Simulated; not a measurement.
Single points with PBEsol, PAW, spin-restricted, at the geometries given.

Question: Rank them by the largest positive Bader charge, smallest first.
A.
K4ZnP2 (420 eV, 5×5×5 mesh on the cell that ran, as a rule the primitive one, fermi-dirac 0.0189 eV)
```
Zn P K
1.0
     2.87518    1.65999    8.83298
    -2.87518    1.65999    8.83298
     0.00000   -3.31997    8.83299
Zn P K
1 2 4
Direct
  0.00000 0.00000 0.00000
  0.08450 0.08450 0.08450
  0.91550 0.91550 0.91550
  0.38940 0.38940 0.38940
  0.61060 0.61060 0.61060
  0.20860 0.20860 0.20860
  0.79140 0.79140 0.79140
```
B.
Ca (420 eV, 10×10×10 mesh on the cell that ran, as a rule the primitive one, fermi-dirac 0.1 eV)
```
Ca
1.0
     0.00000    2.87175    2.87175
     2.87175    0.00000    2.87175
     2.87175    2.87175    0.00000
Ca
1
Direct
  0.00000 0.00000 0.00000
```
C.
Ta3Au (420 eV, 7×7×7 mesh on the cell that ran, as a rule the primitive one, fermi-dirac 0.0587 eV)
Space group Pm-3n (No. 223). a = 5.281 Å, b = 5.281 Å, c = 5.281 Å, α = 90.00°, β = 90.00°, γ = 90.00°
```json
{"atom": "Ta", "site": "6c", "symmetry": "-4m.2", "x": "0.2500", "y": "0.0000", "z": "0.5000"}
{"atom": "Au", "site": "2a", "symmetry": "m-3.", "x": "0.0000", "y": "0.0000", "z": "0.0000"}
```

Answer: B (+0.00 e), C (+0.53 e), A (+0.73 e).

Origins: Ca, a known structure type with other elements, at an estimated volume; Ta3Au, a database entry at a rescaled volume; K4ZnP2, a database entry at a rescaled volume. Caveats for one or more cells: many states at the Fermi level without spin polarisation, so a magnetic state may lie lower; atoms or cell far from equilibrium.

Run times: 3 timed runs behind this took 4 s to 1.8 min of wall time each, on one thread (processor not recorded). The program was a development build.
